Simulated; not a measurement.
Runs of the program on Os. The structure is hexagonal, space group P6_3/mmc (No. 194). Conventional cell: a = 2.734 Å, b = 2.734 Å, c = 4.320 Å, α = 90.00°, β = 90.00°, γ = 120.00°. Os (site symmetry -6m2) is surrounded by 12 Os at 2.68 to 2.73 Å.

| task | level | potentials or basis | spin | U | fixed moment (μB) | cell | k mesh | cutoff (eV) | smearing | scf algorithm | start of the occupations | double counting | hubbard projectors | basis error allowed | other keys | mesh quality | gap on the mesh (eV) | pressure (GPa) | moment (μB) |
| --- | --- | --- | --- | --- | --- | --- | --- | --- | --- | --- | --- | --- | --- | --- | --- | --- | --- | --- | --- |
| projected density of states | rPW86-PBE+D3(BJ)+ATM | all-electron LAPW, scalar-relativistic | non-collinear, ferromagnetic start | - | - | as given | 8 × 8 × 4 | 295 | fermi-dirac 0.025 eV | direct_min | - | - | - | 0.001 eV/atom | scf.algorithm = direct_min | coarse | - | (a) | 0.00 |
| projected density of states | PBE-LDA | all-electron LAPW, scalar-relativistic | collinear, antiferromagnetic start | - | 1.0 | as given | 11 × 11 × 6 | 273 | gaussian 0.05 eV | - | - | - | - | 0.002 eV/atom | - | not flagged | - | 33.2 | - |
| density of states | RPBE | all-electron LAPW, inner shells corrected to Dirac's equation | collinear, ferromagnetic start | - | - | as given | - | 295 | fermi-dirac 0.05 eV | - | - | - | - | 0.001 eV/atom | - | not flagged | none | 13.1 | 0.00 |
| atomic charges | PBEsol+U | all-electron LAPW, scalar-relativistic | off | Os d U = 8 eV | - | cell strained at random at fixed volume | 11 × 11 × 6 | 279 | cold 0.025 eV | - | auto | amf | atomic | 0.002 eV/atom | - | not flagged | none | -2.3 | - |
| relaxation of cell and atoms | rPW86-PBE+D3(BJ) | all-electron LAPW, relativistic spinors | SOC, no magnetisation | - | - | relaxed from: volume scaled by 1.25 | 8 × 8 × 4 | - | gaussian 0.15 eV | - | - | - | - | 0.001 eV/atom | - | not flagged | - | 0.0 | - |
| single point | PBEsol | all-electron LAPW, scalar-relativistic | collinear, antiferromagnetic start | - | - | volume scaled by 1.15 | 11 × 11 × 6 | 283 | fermi-dirac 0.05 eV | - | - | - | - | 0.0005 eV/atom | - | not flagged | none | -44.3 | 0.00 |
| electric field gradients | RPBE+U | all-electron PAW datasets made for the crystal | off | Os d U = 5.3 eV | - | as given | 11 × 11 × 6 | 360 | fermi-dirac 0.15 eV | - | auto | fll | augmentation-sphere | - | - | not flagged | none | -4.3 | - |
| single point | PBE | all-electron LAPW, scalar-relativistic | off | - | - | as given | 6 × 6 × 3 | 273 | fermi-dirac 0.04 eV | - | - | - | - | 0.002 eV/atom | - | coarse | none | (b) | - |
| band structure | PBE exchange only | all-electron LAPW, scalar-relativistic | non-collinear, random start | - | - | as given | 8 × 8 × 4 | 272 | gaussian 0.1 eV | - | - | - | - | 0.002 eV/atom | - | coarse | - | 45.0 | 0.00 |

Task: Estimate the missing entries.

Result: (a) 18.8; (b) 9.5.

Caveats: some runs use coarse meshes; the starting moments weren't kept (some runs); so large a pressure means that the cell lies far from this level's equilibrium, or that cutoff or potentials fall short (some runs); spin-orbit coupling is left out, which moves the levels of the heavy elements (some runs); U without spin polarisation on a metal has little footing (some runs); the U is typed as a test and isn't derived for this compound (some runs); pairwise dispersion overbinds metals, which lowers pressure and volume (some runs); the pressure on the cell as given is tens of GPa (some runs).

A k mesh can miss the band edges, and rows without SOC leave out spin-orbit coupling on Os.

A gap of «none» marks a metal or a gap under the smearing width.

The runs don't all hold the same shells in valence.

Timing: 9 timed runs behind this (inputs of 2 atoms) took 5.8 s to 13 min of wall time each (median 2.3 min), on one thread of various Arm Neoverse and Intel Xeon processors. For example: PBE single point, 5.8 s; PBEsol single point, 4.1 min; rPW86-PBE+D3(BJ) cell relaxation with spin-orbit coupling, 13 min. Launch command of the longest: `dft run input.yaml --threads 1 --pin off --max-ram 2560MiB --backend cpu --events-out ev --progress --plain --runs-dir out`. The times give a sense of scale, and aren't a controlled comparison. The hosts were shared, and the program was a development build.
